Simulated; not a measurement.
A 16-atom cell of CaMgAsO4F (C2/c) from a materials database, relaxed with r2SCAN. It is monoclinic, C2/c (No. 15); conventional cell a = 6.698 Å, b = 8.944 Å, c = 7.065 Å, β = 113.4°, 12.14 Å³ an atom. Around Ca lie 1 F at 2.24 Å and 6 O at 2.42–2.63 Å; around Mg lie 2 F at 1.91 Å and 4 O at 2.07–2.12 Å; around As lie 4 O at 1.69 Å; around O lie 1 As at 1.69 Å and 1 Mg at 2.07 Å and 1 Ca at 2.45 Å; around O lie 1 As at 1.69 Å and 1 Mg at 2.12 Å and 2 Ca at 2.42–2.63 Å; around F lie 2 Mg at 1.91 Å and 1 Ca at 2.24 Å.

```
Ca Mg As O F
1.0
     3.34909   -4.47177    0.00663
     3.34909    4.47177    0.00663
    -2.82142    0.00000    6.47694
Ca Mg As O F
2 2 2 8 2
Cartesian
  2.6437 1.5007 1.6259
  1.2330 -1.5007 4.8643
  0.0000 0.0000 0.0000
  -1.4107 0.0000 3.2385
  2.6437 -1.5978 1.6259
  1.2330 1.5978 4.8643
  1.9330 -0.5546 0.5019
  3.3544 -0.5546 2.7498
  0.1082 2.5474 5.7028
  2.3579 2.5474 4.0259
  3.7686 -2.5474 0.7874
  1.5189 -2.5474 2.4643
  1.9437 0.5546 5.9883
  0.5223 0.5546 3.7403
  2.6437 3.7406 1.6259
  1.2330 -3.7406 4.8643
```

3 runs of a plane-wave code on this cell differ in the functional (and in the settings that go with it). Levels are in eV from each run's valence top; v1 is the last filled band, c1 the first empty one.

Run A, mean stress +5.6 GPa (compression positive):
```
point     v4     v3     v2     v1    c1    c2
    Γ  -0.42  -0.12  -0.09   0.00  4.44  5.95
    Y  -0.49  -0.45  -0.43  -0.11  6.07  6.51
    M  -0.42  -0.42  -0.34  -0.34  6.28  6.28
```

Run B, mean stress 0.0 GPa (compression positive):
```
point     v4     v3     v2     v1    c1    c2
    Γ  -0.42  -0.13  -0.09   0.00  7.07  8.85
    Y  -0.52  -0.49  -0.43  -0.12  8.90  9.46
    M  -0.44  -0.44  -0.37  -0.37  9.19  9.19
```

Run C, mean stress +0.1 GPa (compression positive):
```
point     v4     v3     v2     v1    c1    c2
    Γ  -0.43  -0.13  -0.09   0.00  6.32  8.07
    Y  -0.51  -0.48  -0.42  -0.12  8.12  8.67
    M  -0.44  -0.44  -0.37  -0.37  8.41  8.41
```

Q: Match the runs to PBE, HSE06, PBE0.

A: A is PBE, B is PBE0, C is HSE06. In order of the gap: PBE 4.44, HSE06 6.32, PBE0 7.07 eV.

Spin-unpolarised throughout; all numbers are computed.

The runs are scalar-relativistic, without spin-orbit coupling.

The program warns that its thresholds are loose for a hybrid's stress.

The meshes of the hybrids are coarse, so their gaps aren't converged to the digits shown.

Wall time of the runs with 16 atoms in the input: PBE relaxation, 31 s; PBE band structure, 36 s; r2SCAN relaxation, 52 s; PBE0 single point, 1.9 min; HSE06 single point, 2.4 min. They ran on one NVIDIA H100 GPU, with 2 threads of AMD EPYC 7R13 (Zen 3). Each time covers all that its run computed. The hosts were shared, so the times are rough. The program was a development build.
